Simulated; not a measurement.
**Calculated gradients and hyperfine constants around a point defect for HfO2 with nitrogen replacing Hf**

Defect: nitrogen replacing Hf, neutral cell, 24 atoms; a supercell of HfO2 (baddeleyite type, P2_1/c) built from a structure deposited in the COD, with the ions relaxed around the defect (PBE).

```cif
data_structure
_symmetry_space_group_name_H-M 'P 1'
_symmetry_Int_Tables_number 1
_cell_length_a 7.4036
_cell_length_b 6.7325
_cell_length_c 7.2860
_cell_angle_alpha 63.615
_cell_angle_beta 65.351
_cell_angle_gamma 61.835
_cell_volume 276.76
loop_
_atom_site_label
_atom_site_type_symbol
_atom_site_fract_x
_atom_site_fract_y
_atom_site_fract_z
_atom_site_occupancy
N1 N 0.08660 0.06802 0.02141 1
Hf2 Hf 0.47943 0.73158 0.55469 1
Hf3 Hf 0.04766 0.26099 0.45874 1
Hf4 Hf 0.56799 0.71358 0.98806 1
Hf5 Hf 0.51151 0.28493 0.44478 1
Hf6 Hf 0.00610 0.76229 0.94262 1
Hf7 Hf 0.44114 0.27648 0.01631 1
Hf8 Hf 0.93626 0.77685 0.52668 1
O9 O 0.38573 0.09093 0.36047 1
O10 O 0.88830 0.60771 0.84967 1
O11 O 0.84359 0.15448 0.43012 1
O12 O 0.35761 0.66598 0.89293 1
O13 O 0.10981 0.42745 0.14355 1
O14 O 0.59174 0.91918 0.64111 1
O15 O 0.61554 0.35419 0.11044 1
O16 O 0.13081 0.86080 0.61531 1
O17 O 0.27611 0.04088 0.01954 1
O18 O 0.80426 0.56699 0.50494 1
O19 O 0.05586 0.10768 0.83993 1
O20 O 0.51401 0.64007 0.30451 1
O21 O 0.18673 0.46774 0.48112 1
O22 O 0.68606 0.95991 0.98883 1
O23 O 0.46693 0.38129 0.70019 1
O24 O 0.01564 0.88786 0.17196 1
```

Atoms are numbered from 1 in the order listed; like atoms form one site, named after its first atom.

The defect sits at fractional position (0.0866, 0.0680, 0.0214).

The numbers come from a DFT calculation (PBE, plane waves and PAW, scalar-relativistic, collinear spin, 420 eV cutoff, Γ-centred 3×3×3 k-points, Fermi–Dirac smearing 0.01 eV). Start moments as typed (μB): 1 on each N, none on the rest.

C_Q = eQV_zz/h, which is 24.18 MHz for Q = 1 b and V_zz = 10²¹ V/m²; η = (V_xx − V_yy)/V_zz.

Moments used: Q(14N) = 20.44 mb; Q(17O) = -25.58 mb; Q(177Hf) = 3365 mb.

A_iso = (2μ₀/3) g_e μB g_N μN ρ_s(0)/(2S h), the Fermi-contact part, from the all-electron spin density at the nucleus; none is given for heavy atoms that carry spin.

The last gradient column comes from a run on the pure host: its own cell of 12 atoms at the same lattice, PBE, 5×5×5 k-points, ions relaxed with PBE. Small differences can come from the two k-meshes. Its pressure is 5 GPa.

Problem. List the sites by distance from the defect with their parameters.

Solution. The cell carries 1 unpaired electron (S = 1/2).

| site | atoms alike | distance (Å) | V_zz (10²¹ V/m²) | η | C_Q (MHz) | V_zz (η) in the pure host | m (μB) | A_iso (MHz) |
| --- | --- | --- | --- | --- | --- | --- | --- | --- |
| N | 1 | 0.00 | -10.53 | 0.05 | -5.21 | Hf 12.69 (0.16) | 0.25 | 149.8 (14N) |
| O17 | 1 | 1.32 | 23.1 | 0.38 | -14.3 | -1.32 (0.88) | 0.09 | -42.2 (17O) |
| O19 | 1 | 1.32 | 22.2 | 0.31 | -13.7 | -1.32 (0.88) | 0.13 | -32.8 (17O) |
| O24 | 1 | 1.37 | 22.1 | 0.25 | -13.7 | -1.32 (0.88) | 0.08 | -21.8 (17O) |
| Hf6 | 1 | 2.72 | 16.19 | 0.94 | 1318 | 12.69 (0.16) | 0.00 | 15.9 (177Hf) |
| O12 | 1 | 2.79 | 2.18 | 0.73 | -1.35 | 1.07 (1.00) | 0.01 | -4.2 (17O) |
| Hf3 | 1 | 3.80 | 36.5 | 0.33 | 2973 | 12.69 (0.16) | 0.00 | -0.6 (177Hf) |
| Hf2 | 1 | 4.19 | 10.27 | 0.80 | 836 | 12.69 (0.16) | 0.00 | -0.4 (177Hf) |
| O18 | 1 | 4.26 | -1.28 | 0.83 | 0.789 | -1.32 (0.88) | 0.00 | -0.5 (17O) |

The nearest sites are listed, then the nearest (where missing) and the farthest of each element, and those where the tensor moves most or the moment is largest: 9 of 24 sites, with |V_zz| up to 26.9 on the others.

Against the pure host, among the host's own atoms, the gradient tensor moves most on Hf3 at 3.80 Å, by 35.4 along its most changed direction (V_zz from 12.69 to 36.5, now along another axis); on O18, the farthest listed (4.26 Å), it moves by 1.93. On O17, O19, O24, Hf3 and O18 the largest value lies along another axis than in the host, so the two V_zz can't be compared directly.

The impurity has 3 O at 1.32–1.37 Å. It stands 1.0 Å off the host's site.

The defect repeats with the cell of 24 atoms, so it feels its images. Hf3 and O18 lie about as near to a second image as to the first, so V_zz and η there (zeros too) aren't those beside a lone defect. The centre was started off its lattice site, so that it could distort. Without spin–orbit coupling the gradients at and beside Hf can be off by some per cent, at some sites by more. The run lost most of its start moments on N; a state with other moments may lie lower. Where η is near 1 the sign of V_zz means little. Semilocal functionals spread defect spins too far and underestimate core polarisation.

Cost: of two timed runs behind this (inputs of 12 to 24 atoms), the shorter took 5.3 min of wall time and the longer 19 min, on 1 to 4 threads of Arm Neoverse N1 or Arm Neoverse V1. Launch command of the longer: `dft run input.yaml --threads 4 --pin off --max-ram 10240MiB --backend cpu --events-out ev --progress --plain --runs-dir out`. The machines were shared, and the program was a development build.
